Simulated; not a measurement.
**What a change of settings does to a run on LiPb**

The cell is COD entry 1523130, as deposited and not checked against the literature; nothing was relaxed. The listed cell was then made from it by scaling, straining or moving an atom.

First run: DFT, PBE, all-electron LAPW, scalar-relativistic.

Command: `dft run input.yaml --threads 1 --pin off --max-ram 2048MiB --backend cpu --events-out ev --progress --plain --runs-dir out` The run took 67 s on 1 thread of Intel(R) Xeon(R) Platinum 8259CL CPU @ 2.50GHz (Skylake/Cascade Lake) (shared host), peak memory 0.95 GiB.

```yaml
crystal:
  lattice:
    - [2.5222927451, 1.4894930658, 2.06267]
    - [-2.4647078227, 1.3897530544, 2.06267]
    - [-0.0575849224, -2.8792461203, 2.06267]
  atoms:
    - { symbol: Li, position: [0.5, 0.5, 0.5] }
    - { symbol: Pb, position: [0.0, 0.0, 0.0] }
kpoints:
  mp_grid: { grid: [10, 10, 10] }
scf:
  occupations: { method: fermi_dirac, width: 0.03 }
hamiltonian:
  xc: pbe
  pseudopotentials: { kind: all_electron, lapw: { basis_error: 0.001 } }
output:
  forces: true
  stress: true
  eigenvalues: true
```

Result: converged; pressure 0.83 GPa; 8 SCF iterations.

No spin–orbit coupling, which matters for the heavy atoms here.

The input is then changed:

```diff
@@ -8,5 +8,5 @@
     - { symbol: Pb, position: [0.0, 0.0, 0.0] }
 kpoints:
-  mp_grid: { grid: [10, 10, 10] }
+  mp_grid: { grid: [12, 12, 12] }
 scf:
   occupations: { method: fermi_dirac, width: 0.03 }
@@ -18,3 +18,4 @@
   stress: true
   eigenvalues: true
+accuracy: high
```

Q: Predict the outcome of the changed run.

A: It converged; energy at zero smearing +8.1 meV/atom from the first run; pressure 1.01 GPa; 8 SCF iterations.
